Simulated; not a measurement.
# CsAu (Pm-3m): reference runs

How does CsAu come out in PBE? The cell is run as given and disturbed.

Everything below comes from runs of the program. Logs are shortened: lines on timing, memory, paths and dates and some standing lists are left out, and cuts for length are marked.

## (1) The structure

It takes space group Pm-3m (No. 221, cubic). Conventional cell: a = 4.258 Å, b = 4.258 Å, c = 4.258 Å, α = 90.00°, β = 90.00°, γ = 90.00°. Around Au (site symmetry m-3m) lie 8 Cs at 3.69 Å. Cs (site symmetry m-3m) is surrounded by 8 Au at 3.69 Å.

## (2) Single point, PBE

input.yaml

```yaml
crystal:
  lattice:
    - [4.258, 0.0, 0.0]
    - [0.0, 4.258, 0.0]
    - [0.0, 0.0, 4.258]
  atoms:
    - { symbol: Au, position: [0.0, 0.0, 0.0] }
    - { symbol: Cs, position: [0.5, 0.5, 0.5] }
kpoints:
  mp_grid: { grid: [6, 6, 6] }
scf:
  occupations: { method: fermi_dirac, width: 0.05 }
hamiltonian:
  xc: pbe
  pseudopotentials: { kind: all_electron, lapw: { basis_error: 0.001 } }
output:
  forces: true
  stress: true
  eigenvalues: true
  populations: true
```

Potentials or basis: all-electron LAPW, scalar-relativistic.

Run with:

```bash
$ dft run input.yaml --threads 1 --pin off --max-ram 3072MiB --backend cpu --events-out ev --progress --plain --runs-dir out
```

The log of the run:

```text
Warning: RAYON_NUM_THREADS=1 ignored (pool sized by the plan → 1); use --threads N
Au: projections on atomic orbitals take those of the free atom 1s2 2s2 2p6 3s2 3p6 3d10 4s2 4p6 4d10 4f14 5s2 5p6 5d10 6s1, of charge +0.00 (hamiltonian.pseudopotentials.projection_atoms)
Cs: projections on atomic orbitals take those of the free atom 1s2 2s2 2p6 3s2 3p6 3d10 4s2 4p6 4d10 5s2 5p6 6s1, of charge +0.00 (hamiltonian.pseudopotentials.projection_atoms)
LAPW: plane waves up to 5.683 Å⁻¹, error target 1.0e-3 eV per atom; small_component_spin mean_spin; Cs in spheres of 1.746 Å, 27 of its electrons in bands, Dirac shells []; Au in spheres of 1.941 Å, 33 of its electrons in bands, Dirac shells [] (how accurate: hamiltonian.pseudopotentials.lapw.basis_error, Limitations)
Engine: dft, x86_64-unknown-linux-gnu
Pseudopotentials: kind: all_electron
Pseudopotential: Au, LAPW, valence charge 33, lapw/all_electron/scalar/gaussian/Au, Koelling and Harmon's equation, gaussian nucleus
Pseudopotential: Cs, LAPW, valence charge 27, lapw/all_electron/scalar/gaussian/Cs, Koelling and Harmon's equation, gaussian nucleus
Functional definition: PBE
  parameter kappa = 0.804
  parameter beta = 0.06672455060314922
  exchange = pbe_x(kappa = kappa, mu = beta*pi^2/3)
  correlation = pbe_c(beta = beta)
Crystal: 2 atoms, lattice volume = 77.200 Å³
Basis set: ecut = 123.04606188719531 eV, 251 PW (Γ), exchange–correlation at level 2
Bands: 36, of which v1, the nominal top of the filled ones, is band 30 counted from 1 (29 counted from 0)
Symmetry: 48 space group operations
Space group: Pm-3m (ITA 221), of the structure as read, at distance tolerance 4.3e-5 Å
k-points: 20 of 216
Non-local potential: Au, projectors of the file, none
Non-local potential: Cs, projectors of the file, none
Initial density: superposition of atomic densities (chi_scale 0.1, normalization cell, long waves kept (reshape's long-wave potential 0.00 eV rms))
Initial wavefunctions: plane waves of lowest kinetic energy (no species holds an atomic orbital)
Functional: x = pbe(κ = 0.804, μ = 0.2195149727645171), c = pbe(β = 0.06672455060314922)
iter 1 solved again at ethr=1.77e-4 eV; its pass at ethr=1.00e-1 eV (dr2=1.06e-1 eV) is discarded
SCF iter   1: F=—  HF=-729111.140580 eV  |F-HF|=—  |Δ(HF+E_count)|=         —  Δρ=6.45e-3  dr2=1.06e-1  ethr=1.77e-4  ⟨swp⟩=2.9  Hψ=4484  notcnv=0
preconditioner: auto → Resta (q_TF=auto, 2.616 Å⁻¹)  ε∞=4.0  [insulator: Δε(μ)=0.986 eV  Ē_g=10.877 eV  σ=0.050 eV  W_gap=1.00  n_scr=26 (ndim 8)  ℏωp=18.9 eV  f_vac=0.180  D(μ)=0.00/eV (n_scr^D=0)  ε∞_Penn≈4.0]
SCF iter   2: F=—  HF=-729111.097480 eV  |F-HF|=—  |Δ(HF+E_count)|=   4.31e-2  Δρ=5.93e-3  dr2=8.97e-2  ethr=1.77e-4  ⟨swp⟩=2.0  Hψ=2479  notcnv=0
SCF iter   3: F=—  HF=-729111.063440 eV  |F-HF|=—  |Δ(HF+E_count)|=   3.40e-2  Δρ=3.57e-3  dr2=3.46e-2  ethr=1.49e-4  ⟨swp⟩=2.0  Hψ=2390  notcnv=0
SCF iter   4: F=—  HF=-729111.058387 eV  |F-HF|=—  |Δ(HF+E_count)|=   5.05e-3  Δρ=1.88e-3  dr2=1.02e-2  ethr=5.76e-5  ⟨swp⟩=2.0  Hψ=2358  notcnv=0
iter 5 solved again at ethr=8.38e-7 eV; its pass at ethr=1.71e-5 eV (dr2=5.03e-4 eV) is discarded
SCF iter   5: F=—  HF=-729111.060890 eV  |F-HF|=—  |Δ(HF+E_count)|=   2.50e-3  Δρ=4.43e-4  dr2=5.03e-4  ethr=8.38e-7  ⟨swp⟩=2.0  Hψ=3876  notcnv=0
SCF iter   6: F=—  HF=-729111.060645 eV  |F-HF|=—  |Δ(HF+E_count)|=   2.44e-4  Δρ=1.29e-4  dr2=1.57e-5  ethr=8.38e-7  ⟨swp⟩=2.4  Hψ=2367  notcnv=0
SCF iter   7: F=—  HF=-729111.060660 eV  |F-HF|=—  |Δ(HF+E_count)|=   1.50e-5  Δρ=4.54e-5  dr2=2.01e-6  ethr=2.61e-8  ⟨swp⟩=3.0  Hψ=2416  notcnv=0
SCF iter   8: F=—  HF=-729111.060663 eV  |F-HF|=—  |Δ(HF+E_count)|=   2.36e-6  Δρ=1.39e-5  dr2=1.72e-7  ethr=3.35e-9  ⟨swp⟩=3.0  Hψ=2460  notcnv=0
SCF iter   9: F=-729111.060663 eV  HF=-729111.060663 eV  |F-HF|=3.82e-8  |Δ(HF+E_count)|=   2.89e-8  Δρ=4.66e-6  dr2=2.53e-8  ethr=2.87e-10  ⟨swp⟩=3.0  Hψ=2490  notcnv=0
SCF 1 converged in 9 iterations: F = -729111.060663 eV  dr2 = 2.53e-8
SCF converged after 9 iterations
Free energy (F): -729111.060663 eV
Harris-Foulkes:  -729111.060663 eV  (|F-HF|=3.82e-8)
Internal energy: -729111.060662 eV  (E = F + TS)
E sigma→0 (E₀):  -729111.060662 eV
Entropy (-TS):   -0.000001 eV (-0.001 meV/atom)
Fermi energy:    10.220583 eV
--- Per-component energies (eV) ---
  E_band       = -3191.289882
  E_kinetic    = 814774.330256
  E_xc         = -15155.851596
  E_electrostatic = -1528729.539322  (all electrons and nuclei)
  E_smearing   = -0.000001  (= −TS)
  E_closure    = 0.000000  (closes the sum)
  E_atoms      = -729106.376445  (free atoms, spherical and without spin; not in F)
  Σ components = -729111.060663   (vs F -729111.060663, Δ=0.00e0)
  Basis errors (estimates in eV, not in F): energy 3.0e-4 per atom: plane waves 2.8e-4 (1.4e-4 summed), levels above the bands 3.7e-67, relativity 2.9e-8, radial functions 1.8e-5, core shells 5.0e-10; eigenvalues (radial functions only) 1.1e-5; not estimated: angular momenta, meshes, grids; target (lapw.basis_error) 1.0e-3; muffin-tin radii Cs 1.746 Å, Au 1.941 Å
--- Forces (eV/Å), atoms counted from 1 ---
  atom   1  Au    -0.00000000     0.00000000     0.00000000
  atom   2  Cs     0.00000000    -0.00000000    -0.00000000
  max |Σ_I F_I| component: 5.90e-31 eV/Å
--- Stress (GPa, compression-positive) ---
        0.996037       0.000000       0.000000
        0.000000       0.996037       0.000000
        0.000000       0.000000       0.996037
  P = ⅓ Tr σ = 0.9960 GPa (9.960 kbar)
--- Band table (eV; the first three rows and the last of 20) ---
  k-point 0: bands = ["-205.0231", "-145.5605", "-145.5605", "-145.5605", "-93.7806", "-66.8444", "-66.8444", "-66.8444", "-66.8441", "-66.8441", "-66.8441", "-66.8439", "-59.0863", "-59.0863", "-59.0836", "-59.0836", "-59.0836", "-45.2346", "-45.2346", "-45.2346", "-11.7158", "1.7194", "1.7194", "1.7194", "6.7327", "7.2459", "7.2459", "7.6562", "7.6562", "7.6562", "13.8007", "13.8007", "16.2473", "16.2473", "16.2473", "17.9901"]
  k-point 1: bands = ["-205.0231", "-145.5605", "-145.5605", "-145.5605", "-93.7806", "-66.8444", "-66.8444", "-66.8444", "-66.8441", "-66.8441", "-66.8441", "-66.8439", "-59.0863", "-59.0863", "-59.0836", "-59.0836", "-59.0836", "-45.2348", "-45.2346", "-45.2346", "-11.7023", "1.4833", "1.7314", "1.7314", "7.1117", "7.2696", "7.3573", "7.6597", "7.6597", "7.6639", "13.4944", "13.7963", "15.4885", "15.4885", "15.6666", "17.9493"]
  k-point 2: bands = ["-205.0231", "-145.5605", "-145.5605", "-145.5605", "-93.7806", "-66.8444", "-66.8444", "-66.8444", "-66.8441", "-66.8441", "-66.8441", "-66.8439", "-59.0863", "-59.0863", "-59.0836", "-59.0836", "-59.0836", "-45.2350", "-45.2346", "-45.2346", "-11.6751", "1.0726", "1.7554", "1.7554", "7.3179", "7.5334", "7.6698", "7.6698", "7.6795", "8.0691", "11.8839", "13.7865", "14.5849", "14.5849", "16.8725", "17.8678"]
  k-point 19: bands = ["-205.0231", "-145.5605", "-145.5605", "-145.5605", "-93.7806", "-66.8444", "-66.8444", "-66.8444", "-66.8441", "-66.8441", "-66.8441", "-66.8439", "-59.0863", "-59.0863", "-59.0836", "-59.0836", "-59.0836", "-45.2350", "-45.2350", "-45.2350", "-11.5642", "1.1923", "1.1923", "1.1923", "7.6777", "7.6777", "7.6777", "7.8885", "7.8885", "9.7622", "11.3375", "11.3375", "11.3375", "18.8181", "18.8181", "18.8181"]
--- Löwdin populations: 2 sites ---
  site symbol       q [e]
     0     Au     79.5965
     1     Cs     54.3116
  spilling = 0.000686 (of n_electrons = 134.000000)
```

Wall time 11 s (1 thread of Intel Xeon Platinum 8375C at 2.90GHz (Ice Lake), shared host); peak memory 0.32 GiB.

What came out:

```yaml
Free_energy: -729111.0607 eV
Pressure: 1.0 GPa
Band_gap_on_the_k_mesh: 0.97 eV, indirect (least direct gap 1.58 eV)
Loewdin_charges: Au -0.60; Cs +0.69 e
```

Levels at points of the mesh, in eV from the valence-band top:
```csv
k point,band 28,band 29,band 30,band 31,band 32,band 33
"(0.00, 0.00, 0.00)",-2.11,-2.11,-2.11,4.04,4.04,6.49
"(0.00, 0.00, -0.50)",-2.09,-2.07,-0.89,0.97,4.02,4.48
"(0.00, -0.50, -0.50)",-2.27,-1.88,-1.15,3.55,3.55,4.49
"(-0.50, -0.50, -0.50)",-1.87,-1.87,0.00,1.58,1.58,1.58
```

Caveat: spin-orbit coupling is left out, which moves the levels of the heavy elements.

## (3) Single point, PBE (atoms moved at random, drawn with an rms of 0.05 Å)

Changes to input.yaml since step 2:

```diff
@@ -6,4 +6,4 @@
   atoms:
-    - { symbol: Au, position: [0.0, 0.0, 0.0] }
-    - { symbol: Cs, position: [0.5, 0.5, 0.5] }
+    - { symbol: Au, position: [-0.009423, -0.004984, 0.003427] }
+    - { symbol: Cs, position: [0.501686, 0.505798, 0.489718] }
 kpoints:
```

Potentials or basis: all-electron LAPW, scalar-relativistic.

Run with:

```bash
$ dft run input.yaml --threads 1 --pin off --max-ram 3072MiB --backend cpu --events-out ev --progress --plain --runs-dir out
```

It took 53 s on 1 thread of Intel Xeon Platinum 8375C at 2.90GHz (Ice Lake), shared host; peak memory 0.46 GiB.

It converged, with:

```
Free energy            : -729111.0570 eV
Pressure               : 1.0 GPa
Largest force          : 0.083 eV/Å
Band gap on the k mesh : 0.99 eV, indirect (least direct gap 1.59 eV)
Loewdin charges        : Au -0.60; Cs +0.69 e
```

Forces on the atoms (eV/Å):
```
Au   0.045  0.043 -0.055
Cs  -0.045 -0.043  0.055
```

Levels at points of the mesh, in eV from the valence-band top:
| k point | band 26 | band 27 | band 28 | band 29 | band 30 | band 31 | band 32 | band 33 | band 34 | band 35 |
| --- | --- | --- | --- | --- | --- | --- | --- | --- | --- | --- |
| (0.00, 0.00, 0.00) | -2.51 | -2.50 | -2.10 | -2.09 | -2.09 | 4.04 | 4.04 | 6.50 | 6.51 | 6.52 |
| (0.00, 0.00, -0.50) | -2.12 | -2.08 | -2.07 | -2.07 | -0.88 | 0.99 | 4.04 | 4.49 | 4.50 | 8.08 |
| (0.00, -0.50, 0.00) | -2.12 | -2.08 | -2.07 | -2.07 | -0.88 | 0.99 | 4.04 | 4.49 | 4.50 | 8.08 |
| (0.00, -0.50, -0.50) | -2.40 | -2.26 | -2.26 | -1.87 | -1.14 | 3.55 | 3.56 | 4.51 | 6.74 | 6.77 |
| (-0.50, 0.00, 0.00) | -2.12 | -2.08 | -2.07 | -2.07 | -0.88 | 0.99 | 4.04 | 4.49 | 4.50 | 8.08 |
| (-0.50, 0.00, -0.50) | -2.40 | -2.26 | -2.26 | -1.87 | -1.14 | 3.55 | 3.56 | 4.51 | 6.74 | 6.77 |
| (-0.50, -0.50, 0.00) | -2.40 | -2.26 | -2.26 | -1.87 | -1.14 | 3.56 | 3.56 | 4.51 | 6.74 | 6.77 |
| (-0.50, -0.50, -0.50) | -2.07 | -2.07 | -1.86 | -1.86 | 0.00 | 1.59 | 1.59 | 1.61 | 9.04 | 9.06 |

Caveat: spin-orbit coupling is left out, which moves the levels of the heavy elements. A k mesh can miss the band edges.
